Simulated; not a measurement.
Input for the program (plane-wave DFT, PAW):

```yaml
crystal:
  lattice:
    - [-1.9445149478, 1.9445149478, 5.1729060358]
    - [1.9445149478, -1.9445149478, 5.1729060358]
    - [1.9445149478, 1.9445149478, -5.1729060358]
  atoms:
    - { symbol: "Y", position: [0.0, 0.0, 0.0] }
    - { symbol: Mn, position: [0.75, 0.25, 0.5], spin: 1.99 }
    - { symbol: Mn, position: [0.25, 0.75, 0.5], spin: 1.99 }
    - { symbol: Si, position: [0.3796869323, 0.3796869323, 0.0] }
    - { symbol: Si, position: [0.6203130677, 0.6203130677, 0.0] }
basis:
  ecutwfc: 420
kpoints:
  mp_grid: { grid: [12, 12, 12] }
  band_path:
    path:
      - [[0.0, 0.0, 0.0], [0.0, 0.0, 0.5], [0.25, 0.25, 0.25], [0.0, 0.5, 0.0], [0.0, 0.0, 0.0], [0.5, 0.5, -0.5], [0.28532591, 0.71467409, -0.28532591]]
      - [[-0.28532591, 0.28532591, 0.28532591], [0.0, 0.0, 0.0]]
      - [[0.0, 0.0, 0.5], [-0.07065183, 0.07065183, 0.5]]
      - [[0.5, 0.5, -0.07065183], [0.5, 0.5, -0.5]]
    npoints: 14
hamiltonian:
  xc: pbe
scf:
  occupations: { method: gaussian, width: 0.1 }
  n_extra_bands: 12
output:
  forces: true
  stress: true
  eigenvalues: true
  populations: true
  dos: { projected: true, de: 0.02, nscf_kmesh: { grid: [18, 18, 18] } }
  bader: true
  write_density: true
  write_potential: true
  elf: true
  volumetric_format: npy
magnetization:
  spin_polarized: true
checkpoint:
  read: start.run
  write: ck
  compress: false
  write_wavefunctions: false
  write_every: 100000
```

Command:
```bash
dft run input.yaml --threads 1 --pin off --max-ram 2560MiB --backend cpu --events-out ev --progress --plain --runs-dir out
```

Theory: DFT PBE, scalar-relativistic, plane waves, PAW.

Part of what the program printed, abridged:

```
Warning: checkpoint.read: spin seed differs: saved a71297651af1…, current bac31d7c185a…; the loaded state replaces the seed-built initial guess (but the starting_ns of a DFT+U solve that opens without the state's occupation matrices), so the run may converge into the producing seed's basin, or, where the symmetry group that follows from this deck's starting moments and starting_ns does not hold the saved magnetisation, lose that magnetisation at its first build. Where atoms have moved since the state was saved, this difference can also decide whether moments are moved with them. A self-consistent run of this deck without the state starts from its starting moments and, under a DFT+U term, its ...
scf.n_extra_bands = 12 over 25 filled bands (N_el = 49.0): the run solves 37 bands
Pseudopotentials: kind: paw
Pseudopotential: Y, paw, valence charge 11, recommended cutoff 420 eV (normal)
Pseudopotential: Mn, paw, valence charge 15, recommended cutoff 420 eV (normal)
Pseudopotential: Si, paw, valence charge 4, recommended cutoff 420 eV (normal)
Functional definition: PBE
Crystal: 5 atoms, lattice volume = 78.238 Å³
Basis set: ecut = 420 eV, 1549 PW (Γ), FFT grids on a1+a3, a2+a3, a3, exchange–correlation on 54×54×80 points (8 copies of the dense FFT grid, shifted against one another)
Bands: 37, of which v1, the nominal top of the filled ones, is band 25 counted from 1 (24 counted from 0)
Symmetry: 16 space group operations
Space group: I4/mmm (ITA 139), of the structure as read, at distance tolerance 4.3e-5 Å
Magnetic group: BNS 139.531 (UNI 1191), of the structure as read, at distance tolerance 4.3e-5 Å
k-points: 163 of 1728
Initial density: read from a saved state, or passed on in memory by an earlier SCF of this step, an earlier step, the calling program or the single point that the run made first
Stability of the state it starts from, as read at its close in the collinear treatment: not read negative (Ritz values of 1 − χ₀K, real part plus size of imaginary part, from 0.047 to 0.42, by its mixing steps under the symmetry group of the SCF that read it); its run was given moments
Starting moments: Σ|m| = 3.98 μB on 2 of 5 sites; this step starts from the density that it was given
Initial wavefunctions: pseudopotential atomic-orbital guess
Functional: x = pbe(κ = 0.804, μ = 0.21951497), c = pbe(β = 0.06672455)
SCF iter   1: F=—  HF=-12921.130790 eV  |F-HF|=—  |Δ(HF+E_count)|=         —  Δρ=2.97e-7 (↑2.97e-7 ↓2.31e-7) dr2=1.27e-10  dr2_m=2.98e-12  M=3.550 μB ∫|m|=4.241 μB  β_m=0.30  ethr=3.22e-7  ⟨swp⟩=3.0  Hψ=74805  notcnv=0
spin=Collinear: Kerker preconditioning applied to the charge; magnetization (m = ρ↑ − ρ↓) channel mixes plain (no charge-response kernel on spin).
SCF iter   2: F=—  HF=-12921.130790 eV  |F-HF|=—  |Δ(HF+E_count)|=   5.33e-7  Δρ=2.25e-7 (↑2.25e-7 ↓1.72e-7) dr2=1.08e-10  dr2_m=6.49e-13  M=3.550 μB ∫|m|=4.241 μB  β_m=0.24  ethr=1.00e-12  ⟨swp⟩=10.2  Hψ=74861  notcnv=0
SCF iter   3: F=-12921.130790 eV  HF=-12921.130790 eV  |F-HF|=9.09e-12  |Δ(HF+E_count)|=  9.09e-12  Δρ=9.48e-8 (↑9.48e-8 ↓6.42e-8) dr2=1.37e-11  dr2_m=2.90e-13  M=3.550 μB ∫|m|=4.241 μB  ethr=1.00e-12  ⟨swp⟩=4.0  Hψ=43442  notcnv=0
SCF 1 converged in 3 iterations: F = -12921.130790 eV  dr2 = 1.37e-11
SCF converged after 3 iterations
Magnetization: 3.5505 μB (26.2752 up, 22.7248 down)
Absolute magnetization: 4.2411 μB (∫|ρ↑−ρ↓|, with the PAW one-centre terms)
Spin contamination: 0.1780 ħ² per cell (⟨S²⟩ above its minimum at these occupations)
Per-site moments (μB) at R_I (Å): [(-0.05631994, 1.24515196), (1.80753229, 0.97452563), (1.80753229, 0.97452563), (-0.06473782, 0.97452563), (-0.06473782, 0.97452563)]
Free energy (F): -12921.130790 eV
Harris-Foulkes:  -12921.130790 eV  (|F-HF|=9.09e-12)
Internal energy: -12921.116062 eV  (E = F + TS)
E sigma→0 (E₀):  -12921.123426 eV
Entropy (-TS):   -0.014728 eV (-2.946 meV/atom)
Fermi energy:    13.026423 eV
--- Per-component energies (eV) ---
  E_band       = -539.713617
  E_kinetic    = 1005.828616
  E_local      = -5527.745922  (includes V_loc(G=0)·N_el)
  E_nonlocal   = 581.691659
  E_hartree    = 2322.932766
  E_xc         = -516.759841
  E_vxc        = -591.252046  (∫ρ·V_xc dr)
  E_paw        = -6449.947266  (= ΣΔE_a)
  E_vpaw       = -654.101787  (= ΣTr[D̂ρ^β])
  E_aug_tail   = -0.000003  (compensation charges beyond the density's cutoff)
  E_ewald      = -4337.116071
  E_smearing   = -0.014728  (= −TS)
--- Forces (eV/Å), atoms counted from 1 ---
  atom   1  Y      0.00000000     0.00000000     0.00000000
  atom   2  Mn     0.00000000     0.00000000     0.00000000
  atom   3  Mn     0.00000000     0.00000000     0.00000000
  atom   4  Si     0.00000000     0.00000000     0.00101529
  atom   5  Si     0.00000000     0.00000000    -0.00101529
--- Stress (GPa, compression-positive) ---
        0.002409       0.000000       0.000000
        0.000000       0.002409       0.000000
        0.000000       0.000000      -0.023090
  P = ⅓ Tr σ = -0.0061 GPa (-0.061 kbar)
--- Band table (eV; the first three rows and the last of 326) ---
  k-point 0 ↑: bands = ["-66.7452", "-66.7170", "-35.5688", "-35.5688", "-35.4719", "-35.4415", "-35.4404", "-35.4404", "-28.9215", "-8.9520", "-8.9520", "-8.9150", "2.5850", "6.3716", "7.5101", "9.8948", "9.8948", "10.1659", "10.5325", "11.5550", "11.5550", "11.8595", "11.9936", "12.4233", "12.7032", "12.7322", "12.7322", "13.8751", "15.3928", "15.3928", "16.2578", "17.5809", "18.1946", "18.5497", "18.8467", "18.8467", "19.2438"]
  k-point 1 ↑: bands = ["-66.7442", "-66.7180", "-35.5700", "-35.5594", "-35.4709", "-35.4502", "-35.4425", "-35.4395", "-28.9202", "-8.9652", "-8.9619", "-8.9122", "2.7214", "6.3654", "7.6408", "9.7020", "9.9217", "10.1888", "10.6028", "11.2129", "11.6283", "11.8689", "11.9844", "12.3531", "12.6243", "12.6632", "12.6838", "13.9801", "14.4687", "15.6754", "16.8425", "17.5890", "17.9635", "18.6176", "18.9773", "19.2487", "20.1580"]
  k-point 2 ↑: bands = ["-66.7416", "-66.7205", "-35.5732", "-35.5337", "-35.4771", "-35.4680", "-35.4452", "-35.4371", "-28.9169", "-8.9990", "-8.9891", "-8.9044", "3.0971", "6.3632", "7.9691", "9.2827", "10.0012", "10.2883", "10.4548", "10.7514", "11.7056", "11.8016", "11.9647", "12.1923", "12.3837", "12.5644", "12.5864", "13.6414", "14.1227", "16.3823", "17.2458", "17.3016", "17.6072", "18.6806", "19.7654", "20.3910", "20.4406"]
  k-point 162 ↓: bands = ["-64.7089", "-64.6786", "-33.5741", "-33.5741", "-33.4894", "-33.4554", "-33.4329", "-33.4329", "-28.9529", "-8.9861", "-8.9859", "-8.9859", "3.5824", "4.2793", "9.4578", "10.7955", "10.7955", "11.4462", "11.4634", "11.5670", "11.7807", "11.7807", "12.7070", "14.5223", "14.5223", "14.9862", "15.0952", "15.3428", "15.9681", "16.7509", "16.7509", "17.3342", "17.9452", "18.6871", "18.6871", "18.9091", "19.0424"]
--- Löwdin populations: 5 sites ---
  site symbol q [e]    m [muB]
     0      Y     10.7202    -0.1157
     1     Mn     14.5278     1.9959
     2     Mn     14.5278     1.9959
     3     Si      4.3750    -0.1614
     4     Si      4.3750    -0.1614
  spilling = 0.009676 (of n_electrons = 49.000000)
--- Bader charges: 5 sites ---
  site symbol charge [e]  shift [e]    m [muB]
     0      Y      1.6035     0.0000    -0.0720
     1     Mn      0.0374     0.0036     1.9326
     2     Mn      0.0374     0.0036     1.9326
     3     Si     -0.8393     0.0036    -0.1213
     4     Si     -0.8392     0.0036    -0.1213
  estimated error of the sums over rays = 7.4e-4 e
```

The run converged.

It took 8.1 min on 1 thread of Intel(R) Xeon(R) Processor @ 2.50GHz (Skylake/Cascade Lake) (shared host), peak memory 1.3 GiB.

The run starts from the saved density of an earlier one, so iterations and time are fewer than from atoms.

Only parallel moments were tried here.